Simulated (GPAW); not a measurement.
# Si (Fd-3m) in GPAW: further runs

One crystal, Si, is run at these levels: M06-L+D4, LDA; tasks: equation of state, band structure.

All numbers are computed with GPAW 26.7.0; they aren't measurements. Logs are shortened: lines on timing, memory, paths and dates and some standing lists are left out, and cuts for length are marked. The log counts tension as positive stress, the text compression.

## (1) Starting point

The structure is cubic, space group Fd-3m (No. 227). Conventional cell: a = 5.444 Å, b = 5.444 Å, c = 5.444 Å, α = 90.00°, β = 90.00°, γ = 90.00°. Si (site symmetry -43m) is surrounded by 4 Si at 2.36 Å.

## (2) Equation of state, M06-L+D4

File run.py:

```python
from ase.calculators.mixing import SumCalculator
from ase.eos import EquationOfState
from ase.io import Trajectory, read
from ase.units import GPa
from dftd4.ase import DFTD4
from gpaw import GPAW, PW

atoms = read('Si.cif')

traj = Trajectory('eos.traj', 'w')
volumes, energies = [], []
for x in [0.94, 0.96, 0.98, 1.0, 1.02, 1.04, 1.06]:
    a = atoms.copy()
    a.set_cell(atoms.cell * x**(1 / 3), scale_atoms=True)
    calc = GPAW(mode=PW(600),
                xc='M06-L',
                kpts={'size': (8, 8, 8), 'gamma': True},
                occupations={'name': 'fermi-dirac', 'width': 0.05},
                nbands=11,
                convergence={'density': 1e-05, 'energy': 1e-05},
                maxiter=150,
                txt=f'eos-{x:.2f}.txt')
    a.calc = SumCalculator([calc, DFTD4(method='m06l')])
    energies.append(a.get_potential_energy())
    volumes.append(a.get_volume())
    p = -a.get_stress()[:3].mean() / GPa
    calc.write(f'eos-{x:.2f}.gpw')
    traj.write(a)
    print(f'{x:.2f} {volumes[-1]:10.4f} A^3 {energies[-1]:14.6f} eV {p:9.3f} GPa', flush=True)

v0, e0, B = EquationOfState(volumes, energies, eos='birchmurnaghan').fit()
print(f'V0 = {v0:.4f} A^3, E0 = {e0:.6f} eV, B0 = {B / GPa:.2f} GPa')
```

File Si.cif:

```cif
data_Si
_cell_length_a 3.84927886
_cell_length_b 3.84927886
_cell_length_c 3.84927886
_cell_angle_alpha 60.00000000
_cell_angle_beta 60.00000000
_cell_angle_gamma 60.00000000
_space_group_name_H-M_alt 'P1'
_space_group_name_Hall 'P 1'
_space_group_IT_number 1
loop_
_space_group_symop_operation_xyz
'x,y,z'
loop_
_atom_site_label
_atom_site_type_symbol
_atom_site_symmetry_multiplicity
_atom_site_Wyckoff_symbol
_atom_site_fract_x
_atom_site_fract_y
_atom_site_fract_z
_atom_site_occupancy
Si1 Si 1 a 0.5000000000 0.5000000000 0.5000000000 1
Si2 Si 1 a 0.7500000000 0.7500000000 0.7500000000 1
```

Potentials or basis: GPAW PAW data sets (gpaw-data 1.2.1), pw.

Command:

```
$ OMP_NUM_THREADS=1 python run.py
```

Standard output:

```text
__  _  _
 | _ |_)|_||  |
 |__||  | ||/\| - 26.7.0

Input parameters:
  mode=PW(ecut=600.0),
  convergence={'density': 1e-05, 'energy': 1e-05},
  kpts=MonkhorstPack(size=(8, 8, 8), gamma=True),
  maxiter=150,
  nbands=11,
  occupations=Occupations(name='fermi-dirac', width=0.05),
  xc=XC(name='M06-L')

Diagonalizing LCAO Hamiltonian
Converting LCAO to pw mode

            Si
       Si

Atoms  # Å, Bohr magnetons
|   | symbol |        x |        y |        z |    initial magnetic moments |
|---|--------|----------|----------|----------|-----------------------------|
| 0 |     Si | 3.770700 | 2.177015 | 1.539382 | ( 0.0000,  0.0000,  0.0000) |
| 1 |     Si | 5.656050 | 3.265522 | 2.309073 | ( 0.0000,  0.0000,  0.0000) |

Unit cell  # Å
| periodic |        x |        y |        z |  lengths |    angles |
|----------|----------|----------|----------|----------|-----------|
|      yes | 3.770700 | 0.000000 | 0.000000 | 3.770700 | 60.000000 |
|      yes | 1.885350 | 3.265522 | 0.000000 | 3.770700 | 60.000000 |
|      yes | 1.885350 | 1.088507 | 3.078764 | 3.770700 | 60.000000 |

Number of symmetries: 24
Symmetry operations  # r_c * U_cc + t_c -> r_c
|    | kind |            matrix            |
|----|------|------------------------------|
|  0 |  E   |  1, 0, 0,  0, 1, 0,  0, 0, 1 |
|  1 |  σ   |  1, 0, 0,  0, 0, 1,  0, 1, 0 |
|  2 |  σ   |  1, 0,-1,  0, 1,-1,  0, 0,-1 |
|  3 |  C3  |  1, 0,-1,  0, 0,-1,  0, 1,-1 |
|  4 |  C3  |  1,-1, 0,  0,-1, 1,  0,-1, 0 |
|  5 |  σ   |  1,-1, 0,  0,-1, 0,  0,-1, 1 |
|  6 |  σ   |  0, 1, 0,  1, 0, 0,  0, 0, 1 |
|  7 |  C3  |  0, 1, 0,  0, 0, 1,  1, 0, 0 |
|  8 |  C2  |  0, 1,-1,  1, 0,-1,  0, 0,-1 |
|  9 |  S4  |  0, 1,-1,  0, 0,-1,  1, 0,-1 |
| 10 |  C3  |  0, 0, 1,  1, 0, 0,  0, 1, 0 |
| 11 |  σ   |  0, 0, 1,  0, 1, 0,  1, 0, 0 |
| 12 |  S4  |  0, 0,-1,  1, 0,-1,  0, 1,-1 |
| 13 |  C3  |  0, 0,-1,  0, 1,-1,  1, 0,-1 |
| 14 |  S4  |  0,-1, 1,  1,-1, 0,  0,-1, 0 |
| 15 |  C2  |  0,-1, 1,  0,-1, 0,  1,-1, 0 |
| 16 |  C3  |  0,-1, 0,  1,-1, 0,  0,-1, 1 |
| 17 |  S4  |  0,-1, 0,  0,-1, 1,  1,-1, 0 |
| 18 |  S4  | -1, 1, 0, -1, 0, 1, -1, 0, 0 |
| 19 |  C3  | -1, 1, 0, -1, 0, 0, -1, 0, 1 |
| 20 |  C3  | -1, 0, 1, -1, 1, 0, -1, 0, 0 |
| 21 |  S4  | -1, 0, 1, -1, 0, 0, -1, 1, 0 |
| 22 |  σ   | -1, 0, 0, -1, 1, 0, -1, 0, 1 |
| 23 |  C2  | -1, 0, 0, -1, 0, 1, -1, 1, 0 |

BZ-sampling:
  Number of BZ points: 512
  Number of IBZ points: 29

  Monkhorst-Pack size: [8, 8, 8]
  Monkhorst-Pack shift: [0.0625, 0.0625, 0.0625]

K-points  # in reciprocal-cell coordinates
|     |                                coordinates |     weight |
|-----|--------------------------------------------|------------|
|   0 | (  0.00000000,   0.00000000,   0.00000000) | 0.00195312 |
|   1 | (  0.12500000,   0.12500000,   0.00000000) | 0.01171875 |
|   2 | (  0.12500000,   0.12500000,   0.12500000) | 0.01562500 |
|   3 | (  0.25000000,   0.12500000,   0.12500000) | 0.02343750 |
|   4 | (  0.25000000,   0.25000000,   0.00000000) | 0.01171875 |
|   5 | (  0.25000000,   0.25000000,   0.12500000) | 0.04687500 |
|   6 | (  0.25000000,   0.25000000,   0.25000000) | 0.01562500 |
|   7 | (  0.37500000,   0.25000000,  -0.37500000) | 0.04687500 |
|   8 | (  0.37500000,   0.25000000,   0.12500000) | 0.04687500 |
|   9 | (  0.37500000,   0.25000000,   0.25000000) | 0.04687500 |
| ... |                                            |            |
|  28 | (  0.50000000,   0.50000000,   0.50000000) | 0.00781250 |

Plane wave coefficients: 1283
Cutoff: 600.0 eV

Spin-components: 1 (collinear spins)
Bands:           11
Projectors:      10
Spin-degeneracy: 2
Datatype:        complex128

Parallelization:
  kpt:    1
  domain: 1
  band:   1

Density:
  Valence electrons: 8.0
  Components: 1
  Grid points: [24 24 24]
  Charge: 0.0  # |e|

Potential:
  Grid points: [24 24 24]

species:
  Si:
    name:    Silicon
    Z:       14.0
    valence: 4
    core:    10
    charge:  0.0  # [|e|]
    compensation charges:
      type: gauss
      rc: 0.33  # [Å]
      lmax: 2
    cutoffs:
      filter: 1.86  # [Å]
      core: 2.06  # [Å]
    projectors
    | kind |    occ | energy [eV] | rcut [Å] |
    |------|--------|-------------|----------|
    |   3s |  2.000 |     -10.812 |    1.058 |
    |   3p |  2.000 |      -4.081 |    1.058 |
    |    s |        |      16.399 |    1.058 |
    |    p |        |      23.130 |    1.058 |
    |    d |        |       0.000 |    1.058 |

    Using partial waves for Si as LCAO basis

Reference energy: -15772.688500  # eV

eigensolver:
  PPCG
  Converge bands: occupied
  niter=2

density mixing:
  MSR1-Mixer
  Pratt-step length: 0.05
  Maximum mixing coefficient: 0.75
  Old densities: 10
  SVD Regularization: 0.005
  Good broyden scale: 1.0
  Trust region scale: 1.0
  Backstep threshold: 4.0
  History deletion threshold: 6.0
  Fourier metric: weight=20.0, sigma=0.015

occupation numbers:
  Fermi-Dirac:
    width: 0.0500  # eV

poisson solver:
  ecut: 4800.0  # eV

xc functional:
  name: M06-L with 2 nearest neighbor stencil

convergence criteria:
- Maximum integral of absolute [dens]ity change: 1e-05 electrons / valence electron
- Maximum [total energy] change in last 3 cyles: 1e-05 eV / valence electron
- Maximum integral of absolute [eigenst]ate change: 4e-08 eV^2 / valence electron
maximum number of iterations: 150

SCF iterations
|iter     | |      energy | eigst |  dens |
|---------|-|-------------|-------|-------|
|iter:   1| |  -35.913004 | +2.67 |       |
|iter:   2| |  -15.895415 | +0.70 | -0.40 |
|iter:   3| |  -17.416246 | -1.24 | -0.94 |
|iter:   4| |  -17.832767 | -1.04 | -0.90 |
|iter:   5| |  -18.042898 | -1.25 | -1.16 |
|iter:   6| |  -18.044302 | -3.11 | -1.83 |
|iter:   7| |  -18.052077 | -2.59 | -1.94 |
|iter:   8| |  -18.049844 | -3.07 | -2.10 |
|iter:   9| |  -18.050308 | -3.47 | -2.27 |
|iter:  10| |  -18.049958 | -3.70 | -2.50 |
|iter:  11| |  -18.049852 | -5.12 | -2.46 |
|iter:  12| |  -18.050313 | -4.71 | -2.51 |
|iter:  13| |  -18.050565 | -4.59 | -2.81 |
|iter:  14| |  -18.050641 | -4.95 | -3.18 |
|iter:  15| |  -18.050624c| -5.28 | -3.69 |
|iter:  16| |  -18.050615c| -5.79 | -3.86 |
|iter:  17| |  -18.050614c| -7.24 | -4.37 |
|iter:  18| |  -18.050614c| -7.71c| -4.77 |
|iter:  19| |  -18.050614c| -9.16c| -5.20c|

Converged in 19 steps
Energy contributions relative to reference atoms: (reference = -15772.688500)

Energy contributions:
  Kinetic:          12.072780
  Coulomb:          -9.070447
  Zero:             -0.116360
  External:          0.000000
  Xc:              -20.936582
  Entropy:          -0.000010
  Spinorbit:         0.000000
  ----------------------------
  Free energy:     -18.050619
  Extrapolated:    -18.050614

dipole moment: (5.015476, 2.895686, 2.047560)  # |e|*Ang

Fermi level: 6.103
Eigenvalues  # (at kpt = [0.000, 0.000, 0.000])
| band index |      eig [eV] | occ [0-2] |
|------------|---------------|-----------|
|          0 |        -7.099 |     2.000 |
|          1 |         5.755 |     1.998 |
|          2 |         5.755 |     1.998 |
|          3 |         5.756 |     1.998 |
|          4 |         8.511 |     0.000 |
|          5 |         8.513 |     0.000 |
|          6 |         8.513 |     0.000 |
|          7 |        10.456 |     0.000 |
|          8 |        13.876 |     0.000 |
|          9 |        13.878 |     0.000 |
|         10 |        14.307 |     0.000 |

Gap: 0.735 eV
Transition (v -> c):
  (s=0, k=0, n=3, [0.00, 0.00, 0.00]) -> (s=0, k=12, n=4, [0.38, 0.38, 0.00])
Direct/indirect transitions are different
Direct gap: 2.756 eV
Transition at: (s=0, k=0, n=3, [0.00, 0.00, 0.00])

Stress tensor  # eV/Ang^3
|         x |         y |         z |
|-----------|-----------|-----------|
| -0.029659 |  0.000000 |  0.000000 |
| -0.000000 | -0.029659 |  0.000000 |
|  0.000000 |  0.000000 | -0.029659 |

# Writing to eos-0.94.gpw (mode='')
```

Wall time 11 min (1 thread of Arm Neoverse V1, shared host); peak memory 0.41 GiB.

Results:

* Equilibrium volume: 19.71 Å³/atom (rough: see the caveat)
* Bulk modulus: 105 GPa (rough)

Energy against volume, from the lowest point:
```csv
volume (Å³/atom),energy (meV/atom)
18.955,10.22
19.358,2.14
19.761,0.00
20.165,3.17
20.568,11.10
20.971,23.30
21.375,39.24
```

Caveat: the PAW data sets were made with another functional, which shifts forces and pressure a little.

[end of part 1 of 2]
